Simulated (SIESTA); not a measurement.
CrTe2, a slab with vacuum:

```
Te Cr
1.0
     3.86326    0.00000    0.00000
    -1.93163    3.34568    0.00000
     0.00000    0.00000   24.27299
Te Cr
4 2
Direct
  0.33333 0.66667 0.30899
  0.66667 0.33333 0.43560
  0.33333 0.66667 0.56440
  0.66667 0.33333 0.69101
  0.00000 0.00000 0.37230
  0.00000 0.00000 0.62770
```

Base run:

| Property | Result |
| --- | --- |
| Program | SIESTA 5.4.2 |
| Functional | PBE |
| Potentials or basis | PseudoDojo 0.4 standard (PBE files) |
| Basis | DZP (energy shift 0.003 Ry; two zetas on semicore shells) |
| Grid cutoff | 800 Ry |
| Energy shift | 0.003 Ry |
| k mesh | 8 × 8 × 1 |
| Occupations | fermi-dirac, width 0.05 eV |
| Spin | collinear spin, ferromagnetic start |
| Starting moments | [0.0, 3.0, 0.0, 0.0, 3.0, 0.0] μB |
| Hubbard terms | Cr d U = 2 eV |

Its results: band gap on the k mesh none (metal or under the smearing width); net moment 5.31 μB per cell; site moments Te -0.57, -0.55; Cr +3.77 μB; largest force 0.559 eV/Å.

Question: After a change of settings the same cell gave: band gap on the k mesh none (metal or under the smearing width); net moment 5.88 μB per cell; site moments Te -0.88, -0.84; Cr +4.66 μB; largest force 1.345 eV/Å. Which change was it?
A. hubbard terms from Cr d U = 2 eV to Cr d U = 8 eV
B. hubbard terms from Cr d U = 2 eV to Cr d U = 6 eV
C. hubbard terms from Cr d U = 2 eV to none

Answer: A.

Caveats: the basis of atomic orbitals isn't converged, which shifts pressures, moduli and gaps; only a ferromagnetic start was run, and an antiferromagnetic order may lie lower in energy; the U is typed as a test and isn't derived for this compound.

Not every run made on this cell is shown here.

Run times: 5 timed runs behind this (inputs of 6 atoms) took 4 to 10 min of wall time each (median 6.8 min), on one thread of Arm Neoverse V2. Launch command of the longest: `siesta < CrTe2.fdf > CrTe2.out 2>&1`. The hosts were shared with other jobs, which can slow a run.
